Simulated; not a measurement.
## NbAs$_{2}$: a faulty run and its cure

Intended: NbAs$_{2}$, r2SCAN, plane waves and PAW. The input:

```yaml
crystal:
  lattice:
    - [4.684, -1.698, 0.0]
    - [4.684, 1.698, 0.0]
    - [-3.83093, 0.0, 6.79326]
  atoms:
    - { symbol: Nb, position: [0.1574, 0.1574, 0.1965] }
    - { symbol: Nb, position: [0.8426, 0.8426, 0.8035] }
    - { symbol: As, position: [0.4059, 0.4059, 0.1084] }
    - { symbol: As, position: [0.5941, 0.5941, 0.8916] }
    - { symbol: As, position: [0.86, 0.86, 0.472] }
    - { symbol: As, position: [0.14, 0.14, 0.528] }
basis:
  ecutwfc: 500
kpoints:
  mp_grid: { grid: [12, 12, 6] }
hamiltonian:
  xc: optb88
scf:
  occupations: { method: gaussian, width: 0.1 }
output:
  forces: true
  stress: true
  eigenvalues: true
```

Command:

```bash
dft run input.yaml --threads 1 --pin off --max-ram 2560MiB --backend cpu --events-out ev --progress --plain --runs-dir out
```

Output, shortened:

```text
Error: YAML parse error: error: line 18 column 7: hamiltonian.xc: unknown variant `optb88`, expected one of `lda`, `lda-pw`, `pw92`, `pbe`, `pbesol`, `rpbe`, `revpbe`, `blyp`, `pbe0`, `revpbe0`, `b3lyp`, `b3lyp5`, `hse06`, `wpbeh`, `hiss`, `lc_wpbe`, `cam_b3lyp`, `hf`, `r2scan`, `r2scanh`, `r2scan0`, `r2scan50`
  --> <input>:18:7
   |
16 |   mp_grid: { grid: [12, 12, 6] }
17 | hamiltonian:
18 |   xc: optb88
   |       ^ hamiltonian.xc: unknown variant `optb88`, expected one of `lda`, `lda-pw`, `pw92`, `pbe`, `pbesol`, `rpbe`, `revpbe`, `blyp`, `pbe0`, `revpbe0`, `b3lyp`, `b3lyp5`, `hse06`, `wpbeh`, `hiss`, `lc_wpbe`, `cam_b3lyp`, `hf`, `r2scan`, `r2scanh`, `r2scan0`, `r2scan50`
19 | scf:
20 |   occupations: { method: gaussian, width: 0.1 }
   |
```

Problem. What is the cause?
A. One k-point for a metal
B. A cutoff far under the potentials' need
C. A functional's name that the program doesn't know
D. An unconverged density accepted at the iteration limit
E. A charge on a gapped cell under fixed occupations

Solution. C. The name isn't in the program's list. The cure is a listed name.

The change to the input:

```diff
 hamiltonian:
-  xc: optb88
+  xc: r2scan
```

The mended run converges, with a pressure of 1.25 GPa, a largest force of 0.171 eV/Å, no gap.

The mended run took 5.4 min on 1 thread of AMD EPYC (Zen 3), on a shared host, peak memory 1.5 GiB.